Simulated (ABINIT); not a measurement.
# MoPt (P-6m2) in ABINIT: reference runs

How does MoPt come out in PBE? The cell is run as given and disturbed.

Everything below comes from runs of ABINIT 10.8.3 (patched build). Logs are shortened: lines on timing, memory, paths and dates and some standing lists are left out, and cuts for length are marked. The log counts tension as positive stress, the text compression.

### Step 1. The crystal as given

It takes space group P-6m2 (No. 187, hexagonal). The conventional cell has a = 2.821 Å, b = 2.821 Å, c = 4.527 Å, α = 90.00°, β = 90.00°, γ = 120.00°. Pt (site symmetry -6m2) has 6 Mo at 2.79 Å and 6 Pt at 2.82 Å as nearest neighbours. Around Mo (site symmetry -6m2) lie 6 Pt at 2.79 Å and 6 Mo at 2.82 Å.

The cell comes from a database or a generator and needn't be the stable form of this composition.

### Step 2. Single point, PBE

File run.abi:

```
# Pseudopotentials
pp_dirpath "./"
pseudos "Pt.GGA_PBE-JTH.xml, Mo.GGA_PBE-JTH.xml"

# Structure
acell 5.3318145023 5.3318145022 8.5549564621
rprim
     1.0000000000     0.0000000000     0.0000000000
    -0.5000000000     0.8660254038     0.0000000000
     0.0000000000     0.0000000000     1.0000000000
ntypat 2
znucl 78 42
natom 2
typat 1 2
xcart
    -0.0000000001     1.6289791934     2.2635440000
     1.4107373638     0.8144895966     0.0000000000 Angstrom

# Plane-wave basis
ecut 435.382180 eV
pawecutdg 32.0
pawxcdev 0

# k points
kptopt 1
ngkpt 11 11 6
nshiftk 1
shiftk 0.0 0.0 0.0

# Exchange and correlation
ixc 11

# Bands and occupations
nband 16
occopt 3
tsmear 0.05 eV

# SCF cycle
nstep 100
tolvrs 1.0e-9

# Output
iomode 3
prtwf 0
prtden 0
prteig 0
prtebands 0
enunit 2
```

Potentials or basis: JTH PAW PBE v2.0.

Started as:

```console
$ abinit run.abi > log 2>&1
```

run.abo:

```text
.Version 10.8.3 of ABINIT
 Symmetries : space group P-6 m 2 (#187); Bravais hP (primitive hexag.)
================================================================================
 Values of the parameters that define the memory need of the present run
     intxc =       0    ionmov =       0      iscf =      17    lmnmax =      18
     lnmax =       6     mgfft =      32  mpssoang =       3    mqgrid =    3001
     natom =       2  nloc_mem =       2    nspden =       1   nspinor =       1
    nsppol =       1      nsym =      12    n1xccc =       1    ntypat =       2
    occopt =       3   xclevel =       2
       mpw =         656          nfft =       12800          nkpt =          64
 PAW method is used; the additional fine FFT grid is defined by:
   mgfftf=        45    nfftf =     40500
================================================================================
================================================================================

--------------------------------------------------------------------------------
------------- Echo of variables that govern the present computation ------------
--------------------------------------------------------------------------------
 -outvars: echo values of preprocessed input variables --------
            acell      5.3318145023E+00  5.3318145022E+00  8.5549564621E+00 Bohr
              amu      1.95080000E+02  9.59400000E+01
             ecut      1.60000000E+01 Hartree
           enunit           2
                       outvar_i_n : Printing only first  50 k-points.
              ixc          11
                       outvar_i_n : Printing only first  50 k-points.
         kptrlatt       11    0    0      0   11    0      0    0    6
          kptrlen      5.13297388E+01
            natom           2
            nband          16
            ngfft          20      20      32
          ngfftdg          30      30      45
             nkpt          64
            nstep         100
             nsym          12
           ntypat           2
                       prtocc : prtvol=0, do not print more k-points.
           occopt           3
        pawecutdg      3.20000000E+01 Hartree
         pawxcdev           0
           prtden           0
        prtebands           0
           prteig           0
            prtwf           0
            rprim      1.0000000000E+00  0.0000000000E+00  0.0000000000E+00
                      -5.0000000000E-01  8.6602540380E-01  0.0000000000E+00
                       0.0000000000E+00  0.0000000000E+00  1.0000000000E+00
          spgroup         187
           tolvrs      1.00000000E-09
           tsmear      1.83746611E-03 Hartree
            typat      1  2
           useylm           1
                       outvars : Printing only first  50 k-points.
           xangst     -9.9999888593E-11  1.6289791934E+00  2.2635440000E+00
                       1.4107373626E+00  8.1448959727E-01  1.5302771991E-09
            xcart     -1.8897240206E-10  3.0783245403E+00  4.2774782339E+00
                       2.6659072509E+00  1.5391622712E+00  2.8918048030E-09
             xred      3.3333333353E-01  6.6666666713E-01  5.0000000034E-01
                       6.6666666686E-01  3.3333333380E-01  3.3802682875E-10
            znucl       78.00000   42.00000

================================================================================

 chkinp: Checking input parameters for consistency.

================================================================================
== DATASET  1 ==================================================================

--- !DatasetInfo
iteration_state: {dtset: 1, }
dimensions: {natom: 2, nkpt: 64, mband: 16, nsppol: 1, nspinor: 1, nspden: 1, mpw: 656, }
cutoff_energies: {ecut:  16.0, pawecutdg:  32.0, }
electrons: {nelect:   2.40000000E+01, charge:   0.00000000E+00, occopt:   3.00000000E+00, tsmear:   1.83746611E-03, }
meta: {optdriver: 0, ionmov: 0, optcell: 0, iscf: 17, paral_kgb: 0, }
...

 Exchange-correlation functional for the present dataset will be:
  GGA: Perdew-Burke-Ernzerhof functional - ixc=11
  J.P.Perdew, K.Burke, M.Ernzerhof, PRL 77, 3865 (1996)

 Real(R)+Recip(G) space primitive vectors, cartesian coordinates (Bohr,Bohr^-1):
 R(1)=  5.3318145  0.0000000  0.0000000  G(1)=  0.1875534  0.1082840  0.0000000
 R(2)= -2.6659073  4.6174868  0.0000000  G(2)=  0.0000000  0.2165680  0.0000000
 R(3)=  0.0000000  0.0000000  8.5549565  G(3)=  0.0000000  0.0000000  0.1168913
 Unit cell volume ucvol=  2.1061946E+02 bohr^3
 Angles (23,13,12)=  9.00000000E+01  9.00000000E+01  1.20000000E+02 degrees

 Coarse grid specifications (used for wave-functions):

 getcut: wavevector=  0.0000  0.0000  0.0000  ngfft=  20  20  32
         ecut(hartree)=     16.000   => boxcut(ratio)=   2.07734

 Fine grid specifications (used for densities):

 getcut: wavevector=  0.0000  0.0000  0.0000  ngfft=  30  30  45
         ecut(hartree)=     32.000   => boxcut(ratio)=   2.01974

[... 61 lines left out ...]
lattice_lengths: [   5.33181,    5.33181,    8.55496, ]
lattice_angles: [ 90.000,  90.000, 120.000, ] # degrees, (23, 13, 12)
lattice_volume:   2.1061946E+02
convergence: {deltae:  1.235E-11, res2:  1.379E-10, residm:  1.613E-05, diffor: null, }
etotal    :  -9.58789721E+01
entropy   :   0.00000000E+00
fermie    :   4.21096018E-01
cartesian_stress_tensor: # hartree/bohr^3
- [  6.38308138E-05,  -3.49849901E-13,   0.00000000E+00, ]
- [ -3.49849901E-13,   6.38308139E-05,   0.00000000E+00, ]
- [  0.00000000E+00,   0.00000000E+00,   2.73688454E-05, ]
pressure_GPa:  -1.5204E+00
xred      :
- [  3.3333E-01,   6.6667E-01,   5.0000E-01, Pt]
- [  6.6667E-01,   3.3333E-01,   3.3803E-10, Mo]
cartesian_forces: # hartree/bohr
- [ -1.26253699E-29,  -5.10248252E-29,  -0.00000000E+00, ]
- [  1.26253699E-29,   5.10248252E-29,  -0.00000000E+00, ]
force_length_stats: {min:   5.25636067E-29, max:   5.25636067E-29, mean:   5.25636067E-29, }
...

 Integrated electronic density in atomic spheres:
 ------------------------------------------------
 Atom  Sphere_radius  Integrated_density
    1        2.51622          8.69189975
    2        2.20740         11.24660029

================================================================================

 ----iterations are completed or convergence reached----

 Mean square residual over all n,k,spin=   24.635E-09; max=  16.135E-06
 reduced coordinates (array xred) for    2 atoms
       0.333333333525      0.666666667134      0.500000000338
       0.666666666859      0.333333333801      0.000000000338
 rms dE/dt=  2.3319E-28; max dE/dt=  5.3853E-28; dE/dt below (all hartree)
    1       0.000000000000      0.000000000000      0.000000000000
    2      -0.000000000000      0.000000000000      0.000000000000

 cartesian coordinates (angstrom) at end:
    1     -0.00000000010000     1.62897919340000     2.26354400000000
    2      1.41073736262376     0.81448959727112     0.00000000153028

 cartesian forces (hartree/bohr) at end:
    1     -0.00000000000000    -0.00000000000000    -0.00000000000000
    2      0.00000000000000     0.00000000000000    -0.00000000000000
 frms,max,avg= 3.0347612E-29 5.1024825E-29   0.000E+00  0.000E+00  0.000E+00 h/b

 cartesian forces (eV/Angstrom) at end:
    1     -0.00000000000000    -0.00000000000000    -0.00000000000000
    2      0.00000000000000     0.00000000000000    -0.00000000000000
 frms,max,avg= 1.5605370E-27 2.6238020E-27   0.000E+00  0.000E+00  0.000E+00 e/A
 length scales=  5.331814502300  5.331814502200  8.554956462100 bohr
              =  2.821474725465  2.821474725412  4.527087996939 angstroms
 Fermi (or HOMO) energy (hartree) =   0.42110   Average Vxc (hartree)=  -0.45917
 Eigenvalues (hartree) for nkpt=  64  k points:
 kpt#   1, nband= 16, wtk=  0.00138, kpt=  0.0000  0.0000  0.0000 (reduced coord)
  -1.82775   -0.87881   -0.85223   -0.85223    0.08240    0.18849    0.28394    0.28394
   0.33062    0.33389    0.33389    0.39547    0.39547    0.43188    0.49788    0.49788
      occupation numbers for kpt#   1
   2.00000    2.00000    2.00000    2.00000    2.00000    2.00000    2.00000    2.00000
   2.00000    2.00000    2.00000    2.00000    2.00000    0.00564    0.00000    0.00000
 prteigrs : prtvol=0 or 1, do not print more k-points.

 Fermi (or HOMO) energy (eV) =  11.45861   Average Vxc (eV)= -12.49458
 Eigenvalues (   eV  ) for nkpt=  64  k points:
 kpt#   1, nband= 16, wtk=  0.00138, kpt=  0.0000  0.0000  0.0000 (reduced coord)
 -49.73575  -23.91373  -23.19035  -23.19035    2.24212    5.12903    7.72651    7.72651
   8.99665    9.08553    9.08553   10.76136   10.76136   11.75204   13.54790   13.54790
 prteigrs : prtvol=0 or 1, do not print more k-points.

--- !EnergyTerms
iteration_state     : {dtset: 1, }
comment             : Components of total free energy in Hartree
kinetic             :  1.75207043758246E+01
hartree             :  1.35272932923300E+01
xc                  : -6.74245198479103E+00
Ewald energy        : -8.90301134595174E+01
psp_core            :  6.79137528151711E+00
local_psp           : -4.91231467156213E+01
PAW spherical_terms :  1.11777579675477E+01
internal            : -9.58785812427103E+01
'-kT*entropy'       : -3.98735863958489E-04
total_energy        : -9.58789799785742E+01
total_energy_eV     : -2.60899995706766E+03
...

--- !EnergyTermsDC
iteration_state     : {dtset: 1, }
comment             : '"Double-counting" decomposition of free energy'
band_energy         : -4.24577091658909E+00
Ewald energy        : -8.90301134595174E+01
psp_core            :  6.79137528151711E+00
xc_dc               : -1.18891101323958E+01
PAW spherical_terms :  2.49504587732859E+00
internal            : -9.58785733496565E+01
'-kT*entropy'       : -3.98735863958489E-04
total_energy_dc     : -9.58789720855205E+01
total_energy_dc_eV  : -2.60899974228673E+03
...

--- !EnergyTermsWithPAWCore
iteration_state     : {dtset: 1, }
comment             : 'Components of total free energy, including PAW core contributions'
Total energy        : -2.24627717327185E+04
Total energy DC     : -2.24627717248254E+04
Total energy (eV)   : -6.11243157774306E+05
Total energy DC (eV): -6.11243157559525E+05
...

 Cartesian components of stress tensor (hartree/bohr^3)
  sigma(1 1)=  6.38308138E-05  sigma(3 2)=  0.00000000E+00
  sigma(2 2)=  6.38308139E-05  sigma(3 1)=  0.00000000E+00
  sigma(3 3)=  2.73688454E-05  sigma(2 1)= -3.49849901E-13

-Cartesian components of stress tensor (GPa)         [Pressure= -1.5204E+00 GPa]
- sigma(1 1)=  1.87796738E+00  sigma(3 2)=  0.00000000E+00
- sigma(2 2)=  1.87796738E+00  sigma(3 1)=  0.00000000E+00
- sigma(3 3)=  8.05219233E-01  sigma(2 1)= -1.02929394E-08

== END DATASET(S) ==============================================================
================================================================================

 -outvars: echo values of variables after computation  --------
            acell      5.3318145023E+00  5.3318145022E+00  8.5549564621E+00 Bohr
           etotal     -9.5878972086E+01
            fcart     -1.2625369947E-29 -5.1024825161E-29 -0.0000000000E+00
                       1.2625369947E-29  5.1024825161E-29 -0.0000000000E+00
            rprim      1.0000000000E+00  0.0000000000E+00  0.0000000000E+00
                      -5.0000000000E-01  8.6602540380E-01  0.0000000000E+00
                       0.0000000000E+00  0.0000000000E+00  1.0000000000E+00
           strten      6.3830813819E-05  6.3830813870E-05  2.7368845430E-05
                       0.0000000000E+00  0.0000000000E+00 -3.4984990101E-13
           xangst     -9.9999888593E-11  1.6289791934E+00  2.2635440000E+00
                       1.4107373626E+00  8.1448959727E-01  1.5302771991E-09
             xred      3.3333333353E-01  6.6666666713E-01  5.0000000034E-01
                       6.6666666686E-01  3.3333333380E-01  3.3802682875E-10
 Calculation completed.
```

Wall time 26 s (1 thread of Arm Neoverse V2, shared host); peak memory 0.11 GiB.

Results:

- Free energy: -2608.9997 eV
- Pressure: -1.5 GPa
- Band gap on the k mesh: none (metal or under the smearing width)
- Valence electrons inside the program's atomic spheres: Pt 8.69; Mo 11.25

Stress tensor (GPa, compression positive):
```
-1.88  0.00  0.00
 0.00 -1.88  0.00
 0.00  0.00 -0.81
```

The run has no spin-orbit coupling, so splittings on Pt are missing.

### Step 3. Single point, PBE (atoms moved at random, drawn with an rms of 0.05 Å)

File run.abi:

```
# Pseudopotentials
pp_dirpath "./"
pseudos "Pt.GGA_PBE-JTH.xml, Mo.GGA_PBE-JTH.xml"

# Structure
acell 3*1.0
rprim
     5.3318145023     0.0000000000     0.0000000000
    -2.6659072512     4.6174868072     0.0000000000
     0.0000000000     0.0000000000     8.5549564621
ntypat 2
znucl 78 42
natom 2
typat 1 2
xred
     0.3404680000     0.6703030000     0.5035020000
     0.6774210000     0.3310040000     0.0131400000
chkprim 0
chksymtnons 0
tolsym 1.0e-6

# Plane-wave basis
ecut 16.0
pawecutdg 32.0
pawxcdev 0

# k points
kptopt 1
ngkpt 11 11 6
nshiftk 1
shiftk 0.0 0.0 0.0

# Exchange and correlation
ixc 11

# Bands and occupations
nband 16
occopt 3
tsmear 0.00183747

# SCF cycle
nstep 100
tolvrs 1.0e-9

# Output
iomode 3
prtwf 0
prtden 0
prteig 0
prtebands 0
```

Potentials or basis: JTH PAW PBE v2.0.

Started as:

```console
$ abinit run.abi > log 2>&1
```

run.abo:

```text
.Version 10.8.3 of ABINIT
 Symmetries : space group P1 (#  1); Bravais aP (primitive triclinic)
================================================================================
 Values of the parameters that define the memory need of the present run
     intxc =       0    ionmov =       0      iscf =      17    lmnmax =      18
     lnmax =       6     mgfft =      32  mpssoang =       3    mqgrid =    3001
     natom =       2  nloc_mem =       2    nspden =       1   nspinor =       1
    nsppol =       1      nsym =       1    n1xccc =       1    ntypat =       2
    occopt =       3   xclevel =       2
       mpw =         656          nfft =       12800          nkpt =         364
 PAW method is used; the additional fine FFT grid is defined by:
   mgfftf=        45    nfftf =     40500
================================================================================
================================================================================

--------------------------------------------------------------------------------
[... 254 lines left out ...]
- sigma(2 2)=  1.49588173E+00  sigma(3 1)= -1.05165894E-01
- sigma(3 3)=  2.51961814E-01  sigma(2 1)= -2.63696477E-01

== END DATASET(S) ==============================================================
================================================================================

 -outvars: echo values of variables after computation  --------
            acell      1.0000000000E+00  1.0000000000E+00  1.0000000000E+00 Bohr
           etotal     -9.5878560716E+01
            fcart      1.7689662835E-03 -1.4268234437E-03  8.5494523472E-03
                      -1.7689662835E-03  1.4268234437E-03 -8.5494523472E-03
            rprim      5.3318145023E+00  0.0000000000E+00  0.0000000000E+00
                      -2.6659072512E+00  4.6174868072E+00  0.0000000000E+00
                       0.0000000000E+00  0.0000000000E+00  8.5549564621E+00
           strten      6.5865885868E-05  5.0843986460E-05  8.5640079827E-06
                       2.7269132156E-06 -3.5745160951E-06 -8.9628610933E-06
           xangst      1.5000370360E-02  1.6378644592E+00  2.2793978606E+00
                       1.4443665200E+00  8.0879794282E-01  5.9485936280E-02
             xred      3.4046800000E-01  6.7030300000E-01  5.0350200000E-01
                       6.7742100000E-01  3.3100400000E-01  1.3140000000E-02
 Calculation completed.
```

Wall time 2.1 min (1 thread of Arm Neoverse V2, shared host); peak memory 0.21 GiB.

What came out:

| Property | Result |
| --- | --- |
| Free energy | -2608.9885 eV |
| Pressure | -1.2 GPa |
| Largest force | 0.455 eV/Å |
| Band gap on the k mesh | none (metal or under the smearing width) |
| Valence electrons inside the program's atomic spheres | Pt 8.67; Mo 11.23 |

Forces in eV/Å, atoms in the order of the input:
```
Pt   0.091 -0.073  0.440
Mo  -0.091  0.073 -0.440
```

Levels at points of the mesh, in eV from the Fermi level:
```
           k point  band 9  band 10  band 11  band 12  band 13  band 14  band 15  band 16
(0.00, 0.00, 0.00)   -2.46    -2.42    -2.35    -0.70    -0.68     0.30     2.05     2.14
(0.00, 0.00, 0.50)   -3.87    -2.68    -2.66    -2.04     0.04     0.08     1.99     2.03
```

The run has no spin-orbit coupling, so splittings on Pt are missing.
